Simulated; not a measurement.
Relaxed bulk AlGaP$_{2}$:

```
CELL_PARAMETERS angstrom
3.89608 0.00000 0.00000
0.00000 3.89608 0.00000
0.00000 0.00000 5.50200
ATOMIC_POSITIONS crystal
Al 0.50000 0.50000 0.50000
Ga 0.00000 0.00000 0.00000
P 0.00000 0.50000 0.25116
P 0.50000 0.00000 0.74884
```

Miller indices refer to the conventional cell of P-4m2 (No. 115), a = 3.896 Å, b = 3.896 Å, c = 5.502 Å, α = 90.00°, β = 90.00°, γ = 90.00°. The bulk's gap is 1.63 eV.

Consider the (100) slab of 7 planes, 11.7 Å thick with 15 Å of vacuum as cut; outer planes AlP (top) and AlP (bottom), all atoms relaxed.

These are results of DFT PBE, scalar-relativistic, plane waves, PAW, not measurements. Plane waves to 420 eV, a k mesh through Γ of 7×5×1 on the computed 14-atom cell and Gaussian smearing (0.05 eV); no spin polarisation. The cell repeats along c with a dipole correction in the vacuum.

The slab isn't stoichiometric (Al4Ga3P7), so its surface energy depends on the chemical potentials and isn't given.

**Question.** Predict the gap of the slab on the mesh.

**Answer.** 1.23 eV.

**Question.** Predict the bulk valence band top under the vacuum level.

**Answer.** 5.41 eV.

**Question.** Estimate the bulk conduction band bottom under the vacuum level.

**Answer.** 3.77 eV.

**Question.** The top two planes lie 1.948 Å apart in the bulk. How does relaxation change this?

**Answer.** The spacing becomes 1.797 Å (-7.7 %), and the top plane rumples by 0.627 Å.

An odd mesh misses points on the zone edge, so a gap read on it can be too wide.

Timing: 6 of the runs behind this took 1.9 s to 6.1 min of wall time each (median 20 s), on one thread of AMD EPYC 9R45 (Zen 5) or virtual AMD Turin (Zen 5), where recorded. For example: PBE cell relaxation (4 atoms), 13 s; PBE single point (14 atoms), 61 s; PBE relaxation (14 atoms), 6.1 min. The times give a sense of scale, and aren't a controlled comparison. Some hosts were shared, and the program was a development build.
